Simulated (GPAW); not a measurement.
InAs in GPAW: convergence with k mesh

Input of the first run (k mesh 2 × 2 × 1); the others differ in this setting and in those tied to it:

The input run.py:

```python
from ase.dft.bandgap import bandgap
from ase.io import read, write
from ase.units import GPa
from gpaw import GPAW, PW

atoms = read('POSCAR')

calc = GPAW(mode=PW(600),
            xc='LDA',
            kpts={'size': (2, 2, 1), 'gamma': True},
            occupations={'name': 'fermi-dirac', 'width': 0.05},
            nbands=31,
            convergence={'density': 1e-05, 'energy': 1e-05},
            maxiter=100,
            txt='gpaw.txt')
atoms.calc = calc
energy = atoms.get_potential_energy()
forces = atoms.get_forces()
stress = atoms.get_stress()
calc.write('gs.gpw')
write('result.traj', atoms)
print(f'Energy: {energy:.6f} eV')
print('Forces (eV/A):')
print(forces.round(4))
print('Stress (GPa):', (stress / GPa).round(3))
print('Fermi level:', round(calc.get_fermi_level(), 4), 'eV')
print(f'Gap: {bandgap(calc)[0]:.4f} eV, direct: {bandgap(calc, direct=True)[0]:.4f} eV')
```

File POSCAR:

```
InAs
1.0
    4.3113997005      0.0000000000      0.0000000000
   -2.1556998503      3.7337816665      0.0000000000
    0.0000000000      0.0000000000      7.0887855800
In As
2 2
Direct
    0.3333333333      0.6666666667      0.0005881400
    0.6666666667      0.3333333333      0.5005881400
    0.3333333333      0.6666666667      0.3749118600
    0.6666666667      0.3333333333      0.8749118600
```

Potentials or basis: the program's PAW data sets (release 1.2.1) made for this functional, pw.

Run with:

```bash
$ OMP_NUM_THREADS=1 python run.py
```

Measurements of this composition are mostly on another form, of space group No. 216.

Hardware: 1 thread of Arm Neoverse N1 (shared host).

```
     k mesh  energy less the tightest run, at zero smearing (meV/atom)  pressure (GPa)  largest force (eV/Å)  SCF cycles  CPU time (s)  peak memory (GiB)
  2 × 2 × 1                                                     414.38            1.74                 0.403          11            10               0.17
  3 × 3 × 2                                                     111.04           -1.50                 0.119          10            22               0.18
  4 × 4 × 2                                                      30.63           -2.15                 0.052          10            28               0.19
  5 × 5 × 3                                                      13.51           -2.39                 0.013          10            41                0.2
  6 × 6 × 3                                                       6.08           -2.46                 0.006          10            56               0.21
  7 × 7 × 4                                                       1.70           -2.51                 0.002          10            90               0.24
  8 × 8 × 4                                                       0.63           -2.52                 0.003          10           110               0.26
10 × 10 × 5                                                       0.00           -2.53                 0.007          10           180               0.33
```

Against the tightest run, the energy stays within 1 meV/atom from 8 × 8 × 4 on; the pressure stays within 0.1 GPa from 6 × 6 × 3 on; the largest force stays within 0.005 eV/Å from 8 × 8 × 4 on. Meshes of other sizes hit other points, so gaps and Fermi surfaces needn't settle smoothly. The tightest run that finished is the yardstick and may itself not be fully converged.
